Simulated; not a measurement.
# MgAu under pressure

Computed with DFT r2SCAN, scalar-relativistic, plane waves, PAW. Run with 500 eV cutoff, 14×14×14 k-mesh, Gaussian smearing of 0.10 eV, no spin polarisation.

Reference structure (relaxed):

```
CELL_PARAMETERS angstrom
3.27154 0.00000 0.00000
0.00000 3.27154 0.00000
0.00000 0.00000 3.27154
ATOMIC_POSITIONS crystal
Mg 0.50000 0.50000 0.50000
Au 0.00000 0.00000 0.00000
```

Cell and atoms are relaxed at each pressure within the symmetry of the start, at zero temperature, so transitions that lower the symmetry aren't seen. The k-mesh given is that at zero pressure and may differ at others. a, b and c are the lengths of the cell vectors above. ΔH is E + PV over the energy at zero pressure.

Spin–orbit coupling is left out, which can shift energies with elements as heavy as these.

```csv
P (GPa),V (Å³/atom),V/V0,a (Å),b (Å),c (Å),ΔH (eV/atom)
-1,17.70,1.011,3.284,3.284,3.284,-0.110
0,17.51,1.000,3.272,3.272,3.272,0.000
1,17.33,0.990,3.261,3.261,3.261,0.109
4,16.83,0.961,3.229,3.229,3.229,0.428
12,15.81,0.903,3.162,3.162,3.162,1.242
25,14.67,0.838,3.084,3.084,3.084,2.475
50,13.25,0.757,2.982,2.982,2.982,4.645
90,11.89,0.679,2.876,2.876,2.876,7.768
```

Time and hardware: 8 of the runs behind this (inputs of 2 atoms) took 18 to 40 s of wall time each (median 33 s), on one thread of Arm Neoverse V1. For example: r2SCAN cell relaxation, 36 s. The hosts were shared, and the program was a development build.
